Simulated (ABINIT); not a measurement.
Runs of ABINIT 10.8.3 (patched build) on MgTe. It takes space group P6_3mc (No. 186, hexagonal). Conventional cell: a = 4.520 Å, b = 4.520 Å, c = 7.330 Å, α = 90.00°, β = 90.00°, γ = 120.00°. Te (site symmetry 3m) is surrounded by 4 Mg at 2.74 to 2.82 Å. Around Mg (site symmetry 3m) lie 4 Te at 2.74 to 2.82 Å. 

| potentials or basis | cutoff (eV) | fine-grid cutoff | gap on the mesh (eV) | pressure (GPa) | largest force (eV/Å) |
| --- | --- | --- | --- | --- | --- |
| SG15 NC PBE v1.2 | 1143 | - | 2.55 | 2.4 | 0.24 |
| JTH PAW PBE v2.0 | 517 | 1034.03 eV | 2.56 | 2.3 | 0.24 |
| PseudoDojo NC SR PBE v0.4.1 standard | 1143 | - | 2.55 | 2.4 | 0.24 |
| unnamed-code NC PBE | 1143 | - | 2.55 | 2.4 | 0.23 |
| SPMS NC PBE v1.0 | 816 | - | (a) | 2.4 | 0.24 |

Alike in all rows: task single point; level PBE; no spin polarisation; cell as given; k mesh 7 × 7 × 4; smearing fermi-dirac 0.05 eV.

**Question.** Fill in the values left out.

**Answer.** (a) 2.54.

Caveats: spin-orbit coupling is left out, which moves the levels of the heavy elements.

A k mesh can miss the band edges, and the runs leave out spin-orbit coupling on Te.

The runs don't all hold the same shells in valence.

Time and hardware: 5 timed runs behind this (PBE single point; inputs of 4 atoms) needed 77 s to 18 min of wall time each (median 8.8 min), on one thread of Intel Xeon Platinum 8259CL (Skylake/Cascade Lake). Launch command: `abinit run.abi > log 2>&1`. The hosts were shared, so the times are rough.
